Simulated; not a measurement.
Structure from Materials Project entry mp-2802 (possibly hypothetical), not relaxed further.

HfRu: DFT, LDA, all-electron LAPW, scalar-relativistic.

```yaml
crystal:
  lattice:
    - [3.22512961, 0.0, 0.0]
    - [0.0, 3.22512961, 0.0]
    - [0.0, 0.0, 3.22512961]
  atoms:
    - { symbol: Hf, position: [0.0, 0.0, 0.0] }
    - { symbol: Ru, position: [0.5, 0.5, 0.5] }
kpoints:
  mp_grid: { grid: [10, 10, 10] }
  band_path:
    path:
      - [0.0, 0.0, 0.0]
      - [0.0, 0.5, 0.0]
      - [0.5, 0.5, 0.0]
      - [0.0, 0.0, 0.0]
      - [0.5, 0.5, 0.5]
      - [0.0, 0.5, 0.0]
      - [0.5, 0.5, 0.5]
      - [0.5, 0.5, 0.0]
    npoints: 8
scf:
  occupations: { method: fermi_dirac, width: 0.05 }
hamiltonian:
  xc: lda
  pseudopotentials: { kind: all_electron, lapw: { basis_error: 0.001 } }
output:
  forces: true
  stress: true
  eigenvalues: true
  populations: true
  dos: { projected: true, de: 0.2, e_range: [-14, 8] }
```

Output:

```
Hf: projections on atomic orbitals take those of the free atom 1s2 2s2 2p6 3s2 3p6 3d10 4s2 4p6 4d10 4f14 5s2 5p6 5d2 6s2, of charge +0.00 (hamiltonian.pseudopotentials.projection_atoms)
Ru: projections on atomic orbitals take those of the free atom 1s2 2s2 2p6 3s2 3p6 3d10 4s2 4p6 4d7 5s1, of charge +0.00 (hamiltonian.pseudopotentials.projection_atoms)
LAPW: plane waves up to 8.365 Å⁻¹, error target 1.0e-3 eV per atom; small_component_spin mean_spin; Ru in spheres of 1.357 Å, 26 of its electrons in bands, Dirac shells []; Hf in spheres of 1.436 Å, 42 of its electrons in bands, Dirac shells []
Engine: dft
Pseudopotentials: kind: all_electron
Pseudopotential: Hf, LAPW, valence charge 42, Koelling and Harmon's equation, gaussian nucleus
Pseudopotential: Ru, LAPW, valence charge 26, Koelling and Harmon's equation, gaussian nucleus
Functional definition: SPW92
  exchange = slater_x
  correlation = pw_c
Crystal: 2 atoms, lattice volume = 33.546 Å³
Basis set: ecut = 266.57596033208426 eV, 341 PW (Γ), exchange–correlation at level 2
Bands: 41, of which v1, the nominal top of the filled ones, is band 34 counted from 1 (33 counted from 0)
Symmetry: 48 space group operations
Space group: Pm-3m (ITA 221), of the structure as read, at distance tolerance 3.2e-5 Å
k-points: 56 of 1000
Non-local potential: Hf, projectors of the file, none
Non-local potential: Ru, projectors of the file, none
Initial density: superposition of atomic densities (chi_scale 0.1, normalization cell, long waves kept (reshape's long-wave potential 0.00 eV rms))
Initial wavefunctions: plane waves of lowest kinetic energy (no species holds an atomic orbital)
Functional: x = slater, c = lda
iter 1 solved again at ethr=9.37e-4 eV; its pass at ethr=1.00e-1 eV (dr2=6.37e-1 eV) is discarded
SCF iter   1: F=—  HF=-533183.197983 eV  |F-HF|=—  |Δ(HF+E_count)|=         —  Δρ=4.58e-2  dr2=6.38e-1  ethr=9.37e-4  ⟨swp⟩=2.2  Hψ=14099  notcnv=0
preconditioner: auto → Kerker (q_TF=auto, 3.069 Å⁻¹)  [metal: Δε(μ)=0.096 eV  Ē_g=16.297 eV  σ=0.050 eV  W_gap=0.41  n_scr=18 (ndim 8)  ℏωp=36.3 eV  f_vac=0.000  D(μ)=0.32/eV (n_scr^D=0)]
SCF iter   2: F=—  HF=-533183.430247 eV  |F-HF|=—  |Δ(HF+E_count)|=   2.32e-1  Δρ=6.50e-2  dr2=2.76e0  ethr=9.37e-4  ⟨swp⟩=2.2  Hψ=7143  notcnv=0
SCF iter   3: F=—  HF=-533182.444886 eV  |F-HF|=—  |Δ(HF+E_count)|=   9.85e-1  Δρ=2.26e-2  dr2=3.01e-1  ethr=9.37e-4  ⟨swp⟩=2.0  Hψ=6501  notcnv=0
SCF iter   4: F=—  HF=-533182.378292 eV  |F-HF|=—  |Δ(HF+E_count)|=   6.66e-2  Δρ=8.75e-3  dr2=5.14e-2  ethr=4.42e-4  ⟨swp⟩=2.0  Hψ=6683  notcnv=0
SCF iter   5: F=—  HF=-533182.352391 eV  |F-HF|=—  |Δ(HF+E_count)|=         —  Δρ=4.27e-3  dr2=7.26e-3  ethr=7.56e-5  ⟨swp⟩=2.0  Hψ=6847  notcnv=0
the basis was enlarged: its passes take 309.9 KiB over the memory plan, 1 of 1 planned eigensolver slots
SCF iter   6: F=—  HF=-533182.355950 eV  |F-HF|=—  |Δ(HF+E_count)|=   3.56e-3  Δρ=3.08e-3  dr2=2.89e-3  ethr=1.07e-5  ⟨swp⟩=2.0  Hψ=6846  notcnv=0
SCF iter   7: F=—  HF=-533182.353160 eV  |F-HF|=—  |Δ(HF+E_count)|=   2.79e-3  Δρ=1.93e-3  dr2=2.62e-3  ethr=4.25e-6  ⟨swp⟩=2.0  Hψ=6846  notcnv=0
iter 8 solved again at ethr=6.40e-8 eV; its pass at ethr=3.86e-6 eV (dr2=4.35e-5 eV) is discarded
SCF iter   8: F=—  HF=-533182.352495 eV  |F-HF|=—  |Δ(HF+E_count)|=   6.65e-4  Δρ=3.27e-4  dr2=4.35e-5  ethr=6.40e-8  ⟨swp⟩=2.0  Hψ=11359  notcnv=0
SCF iter   9: F=—  HF=-533182.352491 eV  |F-HF|=—  |Δ(HF+E_count)|=   4.73e-6  Δρ=1.54e-4  dr2=9.28e-6  ethr=6.40e-8  ⟨swp⟩=2.0  Hψ=6846  notcnv=0
SCF iter  10: F=—  HF=-533182.352491 eV  |F-HF|=—  |Δ(HF+E_count)|=   8.29e-7  Δρ=7.72e-5  dr2=4.26e-6  ethr=1.36e-8  ⟨swp⟩=2.0  Hψ=6846  notcnv=0
SCF iter  11: F=—  HF=-533182.352491 eV  |F-HF|=—  |Δ(HF+E_count)|=   7.43e-7  Δρ=2.33e-5  dr2=3.36e-7  ethr=6.27e-9  ⟨swp⟩=2.0  Hψ=6846  notcnv=0
SCF iter  12: F=-533182.352491 eV  HF=-533182.352491 eV  |F-HF|=3.61e-9  |Δ(HF+E_count)|=   6.24e-8  Δρ=4.43e-6  dr2=5.98e-9  ethr=4.94e-10  ⟨swp⟩=2.0  Hψ=6846  notcnv=0
SCF 1 converged in 12 iterations: F = -533182.352491 eV  dr2 = 5.98e-9
NSCF: frozen V_eff on 57 k-points
SCF converged after 12 iterations
Free energy (F): -533182.352491 eV
Harris-Foulkes:  -533182.352491 eV  (|F-HF|=3.61e-9)
Internal energy: -533182.347938 eV  (E = F + TS)
E sigma→0 (E₀):  -533182.350214 eV
Entropy (-TS):   -0.004552 eV (-2.276 meV/atom)
Fermi energy:    23.750546 eV
--- Per-component energies (eV) ---
  E_band       = -6234.991946
  E_kinetic    = 584134.793917
  E_xc         = -11689.546098
  E_electrostatic = -1105627.595758  (all electrons and nuclei)
  E_smearing   = -0.004552  (= −TS)
  E_closure    = 0.000000  (closes the sum)
  E_atoms      = -533161.980300  (free atoms, spherical and without spin; not in F)
  Σ components = -533182.352491   (vs F -533182.352491, Δ=0.00e0)
  Basis errors (estimates in eV, not in F): energy 2.6e-4 per atom: plane waves 2.2e-4 (1.2e-4 summed), levels above the bands 1.7e-76, relativity 7.3e-9, radial functions 3.9e-5, core shells 6.8e-7; eigenvalues (radial functions only) 2.6e-6; not estimated: angular momenta, meshes, grids; target (lapw.basis_error) 1.0e-3; muffin-tin radii Ru 1.357 Å, Hf 1.436 Å
--- Forces (eV/Å), atoms counted from 1 ---
  atom   1  Hf    -0.00000000     0.00000000     0.00000000
  atom   2  Ru    -0.00000000     0.00000000    -0.00000000
  max |Σ_I F_I| component: 6.84e-30 eV/Å
--- Stress (GPa, compression-positive) ---
       -8.502286       0.000000       0.000000
        0.000000      -8.502286       0.000000
        0.000000       0.000000      -8.502286
  P = ⅓ Tr σ = -8.5023 GPa (-85.023 kbar)
--- Band table (eV; the first three rows and the last of 56) ---
  k-point 0: bands = ["-348.8116", "-348.8116", "-348.8116", "-245.8606", "-245.8606", "-245.8011", "-245.8011", "-245.8011", "-177.1999", "-177.1999", "-177.1882", "-177.1882", "-177.1882", "-48.7090", "-38.1409", "-18.7575", "-18.7575", "-18.7575", "-6.6763", "-6.6763", "-6.6763", "11.8795", "11.8795", "11.8795", "11.8915", "11.8915", "11.8915", "11.9034", "15.8479", "18.7561", "18.7561", "22.0951", "22.0951", "22.0951", "25.8087", "25.8087", "29.4080", "29.4080", "29.4080", "32.2363", "32.2363"]
  k-point 1: bands = ["-348.8116", "-348.8116", "-348.8116", "-245.8606", "-245.8606", "-245.8011", "-245.8011", "-245.8011", "-177.1999", "-177.1999", "-177.1882", "-177.1882", "-177.1882", "-48.7084", "-38.1396", "-18.7653", "-18.7563", "-18.7563", "-6.7169", "-6.6754", "-6.6754", "11.8770", "11.8806", "11.8806", "11.8872", "11.8922", "11.8922", "11.9018", "16.0688", "18.8614", "18.9187", "22.0727", "22.0727", "22.1566", "25.5617", "25.8901", "28.5643", "28.5643", "29.2644", "31.5876", "33.2942"]
  k-point 2: bands = ["-348.8116", "-348.8116", "-348.8116", "-245.8606", "-245.8606", "-245.8011", "-245.8011", "-245.8011", "-177.1999", "-177.1999", "-177.1882", "-177.1882", "-177.1882", "-48.7069", "-38.1361", "-18.7855", "-18.7531", "-18.7531", "-6.8218", "-6.6731", "-6.6731", "11.8705", "11.8763", "11.8818", "11.8818", "11.8958", "11.8958", "11.8976", "16.6983", "19.1681", "19.3457", "22.0247", "22.0247", "22.3269", "24.9046", "26.0344", "27.2622", "27.2622", "28.8864", "30.3256", "35.2316"]
  k-point 55: bands = ["-348.8116", "-348.8116", "-348.8116", "-245.8606", "-245.8606", "-245.8011", "-245.8011", "-245.8011", "-177.1999", "-177.1999", "-177.1882", "-177.1882", "-177.1882", "-48.6918", "-38.0928", "-18.8263", "-18.8263", "-18.8263", "-7.0048", "-7.0048", "-7.0048", "11.8738", "11.8738", "11.8738", "11.8769", "11.9075", "11.9075", "11.9075", "20.7897", "20.7897", "20.7897", "21.9016", "21.9016", "21.9016", "23.8116", "23.8116", "29.9782", "29.9782", "30.6123", "32.5216", "33.7013"]
--- Löwdin populations: 2 sites ---
  site symbol       q [e]
     0     Hf     71.7786
     1     Ru     44.0808
  spilling = 0.001213 (of n_electrons = 116.000000)
```

populations.tsv:

```
# site	symbol	l	j	q
# orbitals = lowdin
# n_electrons = 116.000000
# spilling = 0.001213
# projection_atom_Hf: 1s2 2s2 2p6 3s2 3p6 3d10 4s2 4p6 4d10 4f14 5s2 5p6 5d2 6s2
# projection_atom_Ru: 1s2 2s2 2p6 3s2 3p6 3d10 4s2 4p6 4d7 5s1
0	Hf	0_1S	-	1.999999
0	Hf	0_2S	-	1.999977
0	Hf	0_3S	-	1.999726
0	Hf	0_4S	-	1.997113
0	Hf	0_5S	-	1.953320
0	Hf	0_6S	-	0.814644
0	Hf	1_2P	-	6.000000
0	Hf	1_3P	-	5.999995
0	Hf	1_4P	-	5.999909
0	Hf	1_5P	-	5.985841
0	Hf	2_3D	-	9.999997
0	Hf	2_4D	-	9.999956
0	Hf	2_5D	-	3.030831
0	Hf	3_4F	-	13.997255
1	Ru	0_1S	-	1.999994
1	Ru	0_2S	-	1.999782
1	Ru	0_3S	-	1.996319
1	Ru	0_4S	-	1.943546
1	Ru	0_5S	-	0.764008
1	Ru	1_2P	-	5.999998
1	Ru	1_3P	-	5.999846
1	Ru	1_4P	-	5.979793
1	Ru	2_3D	-	9.999967
1	Ru	2_4D	-	7.397521
```

Cost: the run behind this (2 atoms in its input) took 61 s of wall time on one thread (processor not recorded). The program was a development build.
